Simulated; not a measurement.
The following input was run with an electronic-structure code.

```yaml
crystal:
  lattice:
    - [3.6087007855, 0.0, 0.0]
    - [0.0, 3.8370730705, 0.0]
    - [0.0, 0.0, 3.8370730705]
  atoms:
    - { symbol: W, position: [0.0, 0.0, 0.0] }
    - { symbol: O, position: [-0.0222932867, 0.0, 0.5] }
    - { symbol: O, position: [0.0222932867, 0.5, 0.0] }
    - { symbol: O, position: [0.5, 0.0, 0.0] }
basis:
  ecutwfc: 420
kpoints:
  mp_grid: { grid: [8, 8, 8] }
hamiltonian:
  xc: pbe
  hubbard: { sites: [{ species: W, l: d, u_eff: 6.2 }] }
scf:
  occupations: { method: gaussian, width: 0.02 }
output:
  forces: true
  stress: true
  eigenvalues: true
```

It can be run as
```bash
dft run input.yaml --threads 1 --pin off --backend cpu --events-out ev --progress --plain --runs-dir out  # memory cap (--max-ram) not shown
```

Theory: DFT PBE+U, scalar-relativistic, plane waves, PAW.

From the run's log, abridged (final results; tables in files aren't shown):

```
SCF 1 converged in 10 iterations: F = -12080.713005 eV  dr2 = 1.70e-9
SCF converged after 10 iterations
Free energy (F): -12080.713005 eV
Harris-Foulkes:  -12080.713005 eV  (|F-HF|=5.21e-9)
Internal energy: -12080.713005 eV  (E = F + TS)
E sigma→0 (E₀):  -12080.713005 eV
Fermi energy:    7.461650 eV
--- Per-component energies (eV) ---
  E_band       = -335.619433
  E_kinetic    = 975.712532
  E_local      = -2693.285041  (includes V_loc(G=0)·N_el)
  E_nonlocal   = 140.628198
  E_hartree    = 994.051831
  E_xc         = -486.692195
  E_vxc        = -518.824200  (∫ρ·V_xc dr)
  E_hubbard    = 7.009152  (on-site DFT+U / exact-exchange correction)
  E_vhub       = 3.214612  (the Hubbard potential's part of the band-sum identity)
  E_paw        = -9036.250251  (= ΣΔE_a)
  E_vpaw       = -231.177692  (= ΣTr[D̂ρ^β])
  E_aug_tail   = 0.007499  (compensation charges beyond the density's cutoff)
  E_ewald      = -1981.894732
  E_smearing   =  0.000000  (= −TS)
--- Forces (eV/Å), atoms counted from 1 ---
  atom   1  W      0.00000000     0.00000000     0.00000000
  atom   2  O      0.30126609     0.00000000     0.00000000
  atom   3  O     -0.30126609     0.00000000     0.00000000
  atom   4  O      0.00000000     0.00000000     0.00000000
--- Stress (GPa, compression-positive) ---
       46.902779       0.000000       0.000000
        0.000000       0.649945       0.000000
        0.000000       0.000000       0.649945
  P = ⅓ Tr σ = 16.0676 GPa (160.676 kbar)
--- Band table (eV; the first three rows and the last of 75) ---
  k-point 0: bands = ["-68.7490", "-33.1153", "-32.8766", "-32.8766", "-12.3429", "-10.9711", "-10.4865", "3.3303", "3.3303", "3.8285", "5.2600", "5.2600", "5.7540", "5.7540", "5.7661", "5.8357", "7.9923", "8.0771", "8.0771", "12.2144"]
  k-point 1: bands = ["-68.7489", "-33.1148", "-32.8854", "-32.8762", "-12.3188", "-10.9012", "-10.4122", "2.9393", "3.3442", "3.8318", "4.8555", "5.1375", "5.3304", "5.4426", "5.6691", "5.7987", "8.0432", "8.5847", "8.6295", "12.5439"]
  k-point 2: bands = ["-68.7485", "-33.1138", "-32.9066", "-32.8752", "-12.2689", "-10.7913", "-10.1333", "1.7621", "3.3895", "3.8287", "4.2771", "4.5382", "4.7210", "5.3499", "5.4451", "5.8047", "8.0602", "9.6497", "9.7352", "12.6867"]
  k-point 74: bands = ["-68.7481", "-33.2421", "-32.9253", "-32.9253", "-9.9425", "-9.4418", "-9.4418", "-1.4188", "0.0208", "0.2262", "1.0450", "1.0450", "1.9694", "6.7205", "6.7205", "6.9310", "12.3348", "12.9044", "12.9044", "15.8079"]
Occupation matrices written to <dir>
```

The calculation finished and met its thresholds.

Spin–orbit coupling is left out, which can shift energies with elements as heavy as these.

The PBE+U single point behind this (4 atoms in its input) took 13 s of wall time on one thread (processor not recorded). The program was a development build.
